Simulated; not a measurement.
**TaWC₂ (R-3m), clamped-ion strain scan**

All numbers below come from an electronic-structure code, DFT PBE, scalar-relativistic, plane waves, PAW. Settings: plane waves to 420 eV, k-mesh 18×18×18 (Γ-centred), Gaussian smearing 0.15 eV. Spin–orbit coupling is left out, which can shift energies with elements as heavy as these. No spin polarisation. Energies are free energies at this smearing, counted from the undisturbed cell; pressure is positive in compression.

Reference structure (relaxed at this level; it needn't be the usual structure):

```
Ta W C
1.0
     1.56596    0.90411    5.10021
    -1.56596    0.90411    5.10021
     0.00000   -1.80822    5.10021
Ta W C
1 1 2
Direct
  0.50000 0.50000 0.50000
  0.00000 0.00000 0.00000
  0.74879 0.74879 0.74879
  0.25121 0.25121 0.25121
```

The cell is strained by ε times the Voigt pattern (0, 1, 0, 0, 0, 0) (xx, yy, zz, yz, xz, xy; engineering shear) with fractional coordinates fixed. The cell is metallic on the mesh throughout.

```csv
ε,ΔE (meV/atom),"stress summed along the pattern (GPa, tension positive)",pressure (GPa)
-0.0400,?,-27.59,?
-0.0200,8.5,-12.83,7.4
0.0000,0.0,-0.02,0.0
0.0100,1.9,5.72,-3.3
0.0300,16.8,16.00,-9.4
0.0400,29.2,20.58,-12.1
```

Task: Give the withheld values.

Result: ΔE (meV/atom) at ε = -0.0400: 35.6; pressure (GPa) at ε = -0.0400: 15.8.

Cost: 6 runs of about 6.6 core-minutes in all, on Arm Neoverse V1 (shared hosts).